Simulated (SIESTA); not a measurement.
A run of SIESTA 5.4.2 is set up as follows.

NbC.fdf

```
SystemName                      Niobocarbide
SystemLabel                     NbC
NumberOfSpecies                 2
NumberOfAtoms                   2
%block ChemicalSpeciesLabel
  1  41 Nb
  2   6 C
%endblock ChemicalSpeciesLabel

LatticeConstant                 1.0 Ang
%block LatticeVectors
     0.0000000000     2.2345500000     2.2345500000
     2.2345500000     0.0000000000     2.2345500000
     2.2345500000     2.2345500000     0.0000000000
%endblock LatticeVectors
AtomicCoordinatesFormat         Fractional
%block AtomicCoordinatesAndAtomicSpecies
     0.0000000000     0.0000000000     0.0000000000  1  Nb
     0.5000000000     0.5000000000     0.5000000000  2  C
%endblock AtomicCoordinatesAndAtomicSpecies

%block kgrid.MonkhorstPack
   10   0   0  0.0
    0  10   0  0.0
    0   0  10  0.0
%endblock kgrid.MonkhorstPack
XC.Functional                   GGA
XC.Authors                      PBE
PAO.BasisSize                   SZ
PAO.EnergyShift                 0.003 Ry
Mesh.Cutoff                     800 Ry
OccupationFunction              FD
ElectronicTemperature           0.05 eV
MaxSCFIterations                120
SCF.MustConverge                false
SCF.Mixer.Method                Pulay
SCF.Mixer.Weight                0.25
SCF.Mixer.History               8
SCF.DM.Tolerance                5.0e-05
SCF.H.Tolerance                 1.0e-03 eV
WriteForces                     true
Charge.Mulliken                 end
```

Potentials or basis: PseudoDojo 0.4 standard (PBE files), SZ (energy shift 0.003 Ry).

Launch:

```console
$ siesta < NbC.fdf > NbC.out 2>&1
```

Q: Predict the band gap on the k mesh.

A: None (metal or under the smearing width).

Q: Estimate the pressure.

A: 9.2 GPa.

Caveat: the basis has no polarisation orbitals; the basis of atomic orbitals isn't converged, which shifts pressures, moduli and gaps.

Time and hardware: the PBE single point behind this (2 atoms in its input) took 23 s of wall time on one thread of Intel Xeon 6975P-C (Granite Rapids). The host was shared with other jobs.
